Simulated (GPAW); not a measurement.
NbCo3:

```xyz
4
Lattice="3.6145 0.0000 0.0000 0.0000 3.6145 0.0000 0.0000 0.0000 3.6145" Properties=species:S:1:pos:R:3 pbc="T T T"
Nb    0.0000    0.0000    0.0000
Co    0.0000    1.8072    1.8072
Co    1.8072    0.0000    1.8072
Co    1.8072    1.8072    0.0000
```

The cell comes from a database or a generator and needn't be the stable form of this composition.

Base run:

| Item | Value |
| --- | --- |
| Program | GPAW 26.7.0 |
| Functional | PBEsol |
| Potentials or basis | PAW data sets generated in the run's folder for this functional |
| Cutoff | 600 eV |
| Basis | pw |
| k mesh | 7 × 7 × 7 |
| Occupations | fermi-dirac, width 0.05 eV |
| Spin | collinear spin, ferromagnetic start |
| Starting moments | [0.0, 2.0, 2.0, 2.0] μB |
| Hubbard terms | Co d U = 2 eV |

Its results: pressure -3.2 GPa; net moment 1.80 μB per cell; site moments Nb -0.39; Co +0.84 μB.

Task: The run is repeated on the same cell with these changes: hubbard terms from Co d U = 2 eV to Co d U = 1 eV. What comes out?

Result: Pressure -3.7 GPa; net moment 1.77 μB per cell; site moments Nb -0.31; Co +0.77 μB.

Caveats: the U is typed as a test and isn't derived for this compound.

Cost: of two timed runs behind this (PBEsol+U band structure; inputs of 4 atoms), the shorter needed 4.7 min of wall time and the longer 4.9 min, on one thread of Arm Neoverse V1. The hosts were shared with other jobs, which can slow a run.
